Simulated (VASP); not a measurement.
# MgSe: relaxation with set parts of the cell free, by functional and free to move

MgSe, P1 (no. 1), 8 atoms in the cell.

| Functional | Free to move | Volume (Å³/atom) | Pressure in a fresh run at the final cell (GPa) | Pressure printed at the end of the relaxation (GPa) | Ionic steps, all stages | Electronic steps, all stages |
|---|---|---|---|---|---|---|
| RPBE | atoms | 20.574 | 2.64 | 2.64 | 13 | 87 |
| RPBE | atoms, shape and volume | 21.456 | 0.01 | 0.01 | 18 | 115 |
| RPBE | atoms and shape at fixed volume | 20.574 | 2.64 | 2.64 | 13 | 92 |
| RPBE | atoms and volume | 21.472 | -0.03 | -0.03 | 16 | 105 |
| RPBE | atoms and the z components of the lattice | 21.084 | 1.09 | 1.09 | 16 | 105 |
| RPBE | atoms and the x and y components of the lattice | 21.291 | 0.50 | 0.50 | 17 | 110 |
| RPBE | atoms and the y and z components of the lattice | 21.268 | 0.56 | 0.56 | 14 | 99 |
| PBE | atoms | 20.574 | 0.85 | 0.85 | 13 | 87 |
| PBE | atoms, shape and volume | 20.854 | 0.00 | 0.00 | 19 | 117 |
| PBE | atoms and shape at fixed volume | 20.574 | 0.85 | 0.85 | 14 | 97 |
| PBE | shape alone | 20.574 | 0.97 | 0.98 | 8 | 56 |
| PBE | shape and volume | 20.894 | -0.01 | 0.02 | 11 | 69 |
| PBE | volume alone | 20.896 | 0.00 | 0.02 | 7 | 51 |
| PBE | atoms and volume | 20.857 | 0.00 | 0.00 | 19 | 112 |
| PBE | atoms and the z components of the lattice | 20.750 | 0.30 | 0.30 | 14 | 93 |
| PBE | atoms and the x and y components of the lattice | 20.784 | 0.20 | 0.20 | 17 | 112 |
| PBE | atoms and the y and z components of the lattice | 20.781 | 0.22 | 0.22 | 16 | 103 |

Limits: the start was distorted on purpose (random strain, atoms moved at random), so the space group given is the start's and not the crystal's.

## Input of the first row

INCAR.step1:
```
SYSTEM = MgSe
ALGO     = Normal         ! electronic algorithm
EDIFF    = 1E-6           ! SCF threshold, eV
EDIFFG   = -0.01          ! ionic threshold
ENCUT    = 300            ! plane-wave cutoff, eV
GGA      = RP             ! functional
IBRION   = 2              ! ionic algorithm
ISIF     = 2              ! what is computed and relaxed
ISMEAR   = 0              ! smearing method
ISYM     = 0            
KPAR     = 4            
LASPH    = .TRUE.         ! aspherical terms in the spheres
LCHARG   = .FALSE.        ! write CHGCAR
LREAL    = .FALSE.        ! projectors in reciprocal space
LWAVE    = .FALSE.        ! write WAVECAR
NELM     = 100            ! most SCF steps
NSW      = 60             ! ionic steps
POTIM    = 0.5            ! step
PREC     = Accurate       ! precision mode
SIGMA    = 0.05           ! smearing width, eV
```

INCAR.step3, as INCAR.step1 but for:
```
- EDIFFG = -0.01
- IBRION = 2
- NSW = 60
- POTIM = 0.5
+ NSW = 0
```

KPOINTS:
```
k-points
0
Gamma
  3 3 3
```

POSCAR.step1:
```
MgSe
1.0
    5.4698380000     -0.0131240000     -0.0056290000
   -0.0131240000      5.5003510000      0.0280040000
   -0.0056290000      0.0280040000      5.4708730000
Se Mg
4 4
Direct
    0.5054650000      0.0035190000      0.0007570000
    0.4914950000      0.5042290000      0.5017400000
   -0.0020130000      0.0014820000      0.5010470000
    0.0050300000      0.4967980000      0.0025900000
   -0.0037030000     -0.0048230000     -0.0061280000
    0.0076110000      0.4968940000      0.4954790000
    0.4959120000     -0.0056220000      0.4980270000
    0.5002020000      0.5075230000      0.0064880000
```

POSCAR.step3:
```
MgSe
1.0
    5.4698380000     -0.0131240000     -0.0056290000
   -0.0131240000      5.5003510000      0.0280040000
   -0.0056290000      0.0280040000      5.4708730000
Se Mg
4 4
Direct
    0.4999060176      0.0001956110      0.0001381771
    0.4999972709      0.5003201556      0.5002889863
    0.9998545112      0.9995193902      0.4996458164
    0.0002572027      0.5000940848      0.0000945972
    0.9998817799      0.0001624221      0.9993528345
    0.9999246851      0.4990895823      0.5000763191
    0.4997856945      0.0004556765      0.5001237847
    0.5003918381      0.5001630776      0.0002794846
```

Commands (each step's output is kept before the next begins):
```
cat potpaw_PBE.64/Se/POTCAR potpaw_PBE.64/Mg/POTCAR > POTCAR
cp INCAR.step1 INCAR
cp POSCAR.step1 POSCAR
mpirun -np 4 vasp_std > vasp.out
cp CONTCAR POSCAR
mpirun -np 4 vasp_std > vasp.out
cp CONTCAR POSCAR
cp INCAR.step3 INCAR
cp POSCAR.step3 POSCAR
mpirun -np 4 vasp_std > vasp.out
```

Changes of the last row against the first:
```
(step 1)
- GGA = RP
- NSW = 60
- ISIF = 2
+ NSW = 80
+ ISIF = 3
+ LATTICE_CONSTRAINTS = .FALSE. .TRUE. .TRUE.
(step 2)
- GGA = RP
- NSW = 60
- ISIF = 2
+ NSW = 80
+ ISIF = 3
+ LATTICE_CONSTRAINTS = .FALSE. .TRUE. .TRUE.
(step 3)
- GGA = RP
```

VASP 6.6.1 took 47 s on 4 cores (AMD EPYC 9R45 (Zen 5)), a shared host.
